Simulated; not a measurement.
**Ta3Sb: relaxation**

The input file (plane waves):

```yaml
crystal:
  lattice:
    - [5.31233249, 0.0, 0.0]
    - [0.0, 5.31233249, 0.0]
    - [0.0, 0.0, 5.31233249]
  atoms:
    - { symbol: Ta, position: [0.25, 0.0, 0.5] }
    - { symbol: Ta, position: [0.5, 0.75, 0.0] }
    - { symbol: Ta, position: [0.75, 0.0, 0.5] }
    - { symbol: Ta, position: [0.5, 0.25, 0.0] }
    - { symbol: Ta, position: [0.0, 0.5, 0.75] }
    - { symbol: Ta, position: [0.0, 0.5, 0.25] }
    - { symbol: Sb, position: [0.0, 0.0, 0.0] }
    - { symbol: Sb, position: [0.5, 0.5, 0.5] }
  symmetry: { tolerance: 0.0003 }
kpoints:
  mp_grid: { grid: [7, 7, 7], shift: [0, 0, 0] }
magnetization:
  spin_polarized: false
scf:
  occupations: { method: fermi_dirac }
  lower_state_search: "off"
hamiltonian:
  pseudopotentials: { kind: paw }
  xc: pbe
basis:
  ecutwfc: 420
  fft_grid_basis: typed
relax:
  max_steps: 80
  cell: { p_target: 0.0 }
  f_tol: 0.03
output:
  forces: true
  stress: true
  eigenvalues: true
  bader: true
  populations: true
  elf: true
  write_potential: true
  volumetric_format: npy
  dos:
    e_range: [-12, 8]
    de: 0.05
    projected: { site_lists: { Sb: [Sb], Ta: [Ta] } }
checkpoint:
  read: saved_state
```

Launch command:

```bash
dft run input.yaml --threads 2 --pin off --max-ram 3584MiB --backend cpu --events-out ev --progress --plain --runs-dir out
```

Origin of the cell: a database entry, scaled a little.

The smearing width isn't typed, so it takes its default of 0.1 eV.

The saved state is a converged single point of the same cell.

Steps («new basis» is an SCF on plane waves selected anew at the same cell):

```csv
step,ΔF (meV/atom),max force component (eV/Å),P (GPa),volume (Å³),SCF iterations,step was
1,0.0,0.000,-1.47,149.92,5,accepted
2,7.6,0.000,5.51,144.63,5,rejected
3,-0.7,0.000,-0.07,148.77,8,accepted
4,-0.8,0.000,0.00,148.72,4,accepted
5,-0.7,0.000,0.00,148.72,4,new basis
```

The starting structure.

Space group Pm-3n (No. 223); the run's cell has a = 5.312 Å, b = 5.312 Å, c = 5.312 Å, α = 90.00°, β = 90.00°, γ = 90.00°. Shortest distances: Ta–Ta 2.66 Å, Sb–Ta 2.97 Å.

The relaxed structure.

Space group Pm-3n (No. 223); the run's cell has a = 5.298 Å, b = 5.298 Å, c = 5.298 Å, α = 90.00°, β = 90.00°, γ = 90.00°. Shortest distances: Ta–Ta 2.65 Å, Sb–Ta 2.96 Å.

```xyz
8
Lattice="5.2981 0.0000 0.0000 0.0000 5.2981 0.0000 0.0000 0.0000 5.2981" Properties=species:S:1:pos:R:3 pbc="T T T"
Ta    1.3245    0.0000    2.6490
Ta    2.6490    3.9736    0.0000
Ta    3.9736    0.0000    2.6490
Ta    2.6490    1.3245    0.0000
Ta    0.0000    2.6490    3.9736
Ta    0.0000    2.6490    1.3245
Sb    0.0000    0.0000    0.0000
Sb    2.6490    2.6490    2.6490
```

```
Free energy lowered by  : 0.7 meV/atom
Volume change           : -0.80 %
Final pressure          : 0.00 GPa
Relaxation steps listed : 5
Gap on the mesh         : none (metal)
```

Caveats: no moments, though an odd count or open d shells may carry them; no spin-orbit coupling, though heavy elements are present; the relaxation held the start's symmetry, so the end may be a saddle point.

Time: 64 s of wall time on 2 CPU thread(s) of a shared host, from a saved density.
